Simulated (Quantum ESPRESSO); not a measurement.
Crystal: NiO2.

```
Ni O
1.0
     2.43770   -1.40705    0.00000
     2.43770    1.40705    0.00000
    -1.60732    0.00000    4.52531
Ni O
1 2
Direct
  0.00000 0.00000 0.00000
  0.73800 0.73800 0.23100
  0.26200 0.26200 0.76900
```

Base run:

```yaml
Program: Quantum ESPRESSO 7.5
Functional: PBE
Potentials_or_basis: PseudoDojo 0.4 SR PBEsol stringent
Cutoff: 1415 eV
Density_cutoff: 5660 eV
k_mesh: 8 × 8 × 4
Occupations: gaussian, width 0.05 eV
Spin: collinear spin, ferromagnetic start
Starting_moments: "[4.0, 0.0, 0.0] μB"
Hubbard_terms: Ni d U = 5 eV
```

Its results: band gap on the k mesh 0.61 eV, indirect (least direct gap 0.95 eV); pressure -8.7 GPa; net moment 0.00 μB per cell; site moments Ni +0.25; O -0.12 μB; largest force 1.591 eV/Å.

Question: After a change of settings the same cell gave: band gap on the k mesh 0.51 eV, indirect (least direct gap 0.86 eV); pressure -4.4 GPa; net moment 0.00 μB per cell; site moments Ni +0.34; O -0.16 μB; largest force 1.453 eV/Å. Which change was it?
A. functional from PBE to RPBE
B. functional from PBE to PW91
C. functional from PBE to revPBE

Answer: C.

revPBE binds less tightly than PBE, so the same cell stands under more pressure.

Caveats: the potentials were made for another functional, which shifts forces and pressure; the moment fell far below its start of 4 μB, so a state of higher moment may lie lower in energy.

Wall time of the runs with 3 atoms in the input: PBE+U single point, 3.1 min; RPBE+U single point, 3.2 min; PW91+U single point, 3.4 min; revPBE+U single point, 4 min. They ran on 2 MPI ranks of Arm Neoverse V1. Launch command: `OMP_NUM_THREADS=1 mpirun -n 2 pw.x -nk 2 -in pw.in > pw.out`. This isn't a like-for-like benchmark. The hosts were shared with other jobs.
